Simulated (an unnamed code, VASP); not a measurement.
# Sr3SnO in VASP and in the unnamed code

```xyz
5
Lattice="5.1200 0.0000 0.0000 0.0000 5.1200 0.0000 0.0000 0.0000 5.1200" Properties=species:S:1:pos:R:3 pbc="T T T"
Sn    0.0000    0.0000    0.0000
Sr    2.5600    2.5600    0.0000
Sr    2.5600    0.0000    2.5600
Sr    0.0000    2.5600    2.5600
O     2.5600    2.5600    2.5600
```

Alike in both runs: task band structure; functional PBE; k mesh 5 × 5 × 5; occupations fermi-dirac, width 0.05 eV; no spin polarisation.

```csv
,VASP,unnamed code
version,VASP 6.6.1,unnamed code
potentials or method,"VASP PAW PBE potentials, release 64 (Sn_d, Sr_sv, O)",unnamed-code PAW
plane-wave cutoff (eV),520,420
valence electrons in the cell,50,50
```

|  | VASP | unnamed code | unnamed code less VASP |
| --- | --- | --- | --- |
| gap on the k mesh at the Fermi level (eV) | none | none | - |
| pressure (GPa) | 1.6 | 1.4 | -0.20 |

A gap of «none» marks a metal or a gap that the smearing closes.

Caveats: spin-orbit coupling is left out, which moves the levels of the heavy elements.

Time and hardware:

- unnamed code: 12 s of wall time on 2 threads of an Intel Xeon at 2.5 GHz (Skylake/Cascade Lake), started by `dft run input.yaml --threads 2 --pin off --max-ram 5632MiB --backend cpu --events-out ev --progress --plain --runs-dir out`.

Each time is that of a single run on a shared host, so it is rough. A time includes anything else that the run computed. The unnamed code was a development build.
